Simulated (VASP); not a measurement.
# Na: a run that fails (refit of a machine-learned force field)

Na, Pnma (no. 62), 16 atoms in the cell. PBE, machine-learned force field (refit); PAW potentials Na (PBE set).

INCAR:
```
LCHARG   = False          # write CHGCAR
LWAVE    = False          # write WAVECAR
ML_AFILT2= 0.002        
ML_EPS_LOW= 1E-11        
ML_IWEIGHT= 3            
ML_LMLFF = True         
ML_MODE  = fit          
ML_MRB1  = 12           
ML_NHYP  = 4            
ML_RCUT1 = 8.0           
```

KPOINTS:
```
k-points
0
Gamma
  1 1 1
```

POSCAR:
```
Na
1.0
    8.0972300000      0.0000000000      0.0000000000
    0.0000000000      9.0574960000      0.0000000000
    0.0000000000      0.0000000000      8.6823140000
Na
16
Direct
    0.4789970000      0.3750000000      0.6661460000
    0.4789970000      0.8750000000      0.6661460000
    0.9789970000      0.3750000000      0.8338540000
    0.9789970000      0.8750000000      0.8338540000
    0.5210030000      0.1250000000      0.3338540000
    0.5210030000      0.6250000000      0.3338540000
    0.0210030000      0.1250000000      0.1661460000
    0.0210030000      0.6250000000      0.1661460000
    0.3439290000      0.3750000000      0.0797560000
    0.3439290000      0.8750000000      0.0797560000
    0.8439290000      0.3750000000      0.4202440000
    0.8439290000      0.8750000000      0.4202440000
    0.6560710000      0.1250000000      0.9202440000
    0.6560710000      0.6250000000      0.9202440000
    0.1560710000      0.1250000000      0.5797560000
    0.1560710000      0.6250000000      0.5797560000
```

Commands:
```
cat potpaw_PBE.64/Na/POTCAR > POTCAR
cp ../ML_AB.train ML_AB
mpirun -np 4 vasp_gam > vasp.out
```

VASP's last message:
```
ERROR: Option for ML_MODE not recognized. Please specify a valid option
```

## What went wrong?

Cause: unknown word for ML_MODE.

Changes that mend it:
```
- ML_MODE = fit
+ ML_MODE = refit
```
